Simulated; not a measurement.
The system is ZrO2.

```
Zr O
1.0
     0.00000    2.54507    2.54507
     2.54507    0.00000    2.54507
     2.54507    2.54507    0.00000
Zr O
1 2
Direct
  0.00000 0.00000 0.00000
  0.75000 0.75000 0.75000
  0.25000 0.25000 0.25000
```

Measurements of this composition are mostly on another form, of space group No. 14.

```yaml
Program: an electronic-structure code
Task: relaxation of cell and atoms
Functional: BLYP
Potentials_or_basis: built-in PAW
Cutoff: "420 eV (not typed: the program's choice for these potentials)"
k_mesh: 9 × 9 × 9
Occupations: fermi-dirac, width 0.05 eV
Spin: no spin polarisation
```

At the start: volume 10.99 Å³/atom.

Q: How do energy, volume and symmetry change on relaxing?

A: It ends after 7 steps and the volume is 11.48 Å³/atom (+4.5 %); space group Fm-3m (No. 225, to 0.05 Å).

The path:
| step | energy change (eV) | largest force (eV/Å) | volume (Å³) |
| --- | --- | --- | --- |
| 1 | 0.0000 | 0.0000 | 32.97 |
| 2 | -0.0355 | 0.0000 | 34.68 |
| 3 | -0.0388 | 0.0000 | 34.41 |
| 4 | -0.0388 | 0.0000 | 34.39 |
| 5 | -0.0481 | 0.0000 | 34.39 |
| 6 | -0.0479 | 0.0000 | 34.45 |
| 7 | -0.0480 | 0.0000 | 34.45 |

Final structure:
```
Zr O
1.0
     0.00000    2.58261    2.58261
     2.58261    0.00000    2.58261
     2.58261    2.58261    0.00000
Zr O
1 2
Direct
  0.00000 0.00000 0.00000
  0.75000 0.75000 0.75000
  0.25000 0.25000 0.25000
```

Caveat: the plane-wave basis is chosen anew once the cell has moved, so the energies of steps on either side of that aren't comparable; the pressure holds a Pulay correction of +0.8 GPa for the finite cutoff; the PAW data sets come from PBE, with cores solved anew for the run's functional, which leaves a small shift of forces and pressure.

Time and hardware: the BLYP cell relaxation behind this (3 atoms in its input) took 4.7 s on 2 threads of Arm Neoverse V1, with a peak memory of 0.31 GiB. Command: `dft run input.yaml --threads 2 --pin off --max-ram 5632MiB --backend cpu --events-out ev --progress --plain --runs-dir out`. The host was shared, so the time is rough. The program was a development build.
